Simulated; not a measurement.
**A run on Sn that went wrong**

Someone meant to compute Sn with PBE, plane waves and PAW and wrote this input.

```yaml
crystal:
  lattice:
    - [-1.59075, 1.59075, 2.91565]
    - [1.59075, -1.59075, 2.91565]
    - [1.59075, 1.59075, -2.91565]
  atoms:
    - { symbol: Sn, position: [0.0, 0.0, 0.0], spin: 2.0 }
basis:
  ecutwfc: 420
kpoints:
  mp_grid: { grid: [18, 18, 18] }
hamiltonian:
  xc: pbe
scf:
  occupations: { method: gaussian, width: 0.1 }
output:
  forces: true
  stress: true
  eigenvalues: true
  populations: true
magnetization:
  spin_polarized: false
```

Command:

```bash
dft run input.yaml --threads 1 --pin off --max-ram 2560MiB --backend cpu --events-out ev --progress --plain --runs-dir out
```

Output, shortened:

```text
Error: inconsistent input (magnetization.spin_polarized): false but per-atom `spin:`, `per_species`, `initial_magnetization`, `magnetic_field`, or `spin_locking` is set
```

**Question.** Which fault does the input hold?
A. A functional's name that the program doesn't know
B. A smearing wider than the gap allows
C. Starting moments without spin polarisation
D. Too few SCF iterations allowed
E. A Hubbard U on a shell that the atom lacks

**Answer.** C. Moments need two spin channels. The cure is the moments removed, as this run is meant to be without spin (a magnetic crystal would need spin polarisation switched on instead).

Mended input, as a difference:

```diff
 crystal:
   atoms:
-    - { symbol: Sn, position: [0.0, 0.0, 0.0], spin: 2.0 }
+    - { symbol: Sn, position: [0.0, 0.0, 0.0] }
-magnetization:
-  spin_polarized: false
```

The mended run converges, with a pressure of -1.63 GPa, no gap.

The mended run took 10 s on 1 thread of Intel(R) Xeon(R) Processor @ 2.70GHz, on a shared host, peak memory 0.46 GiB.

This form isn't the element's structure at ambient conditions.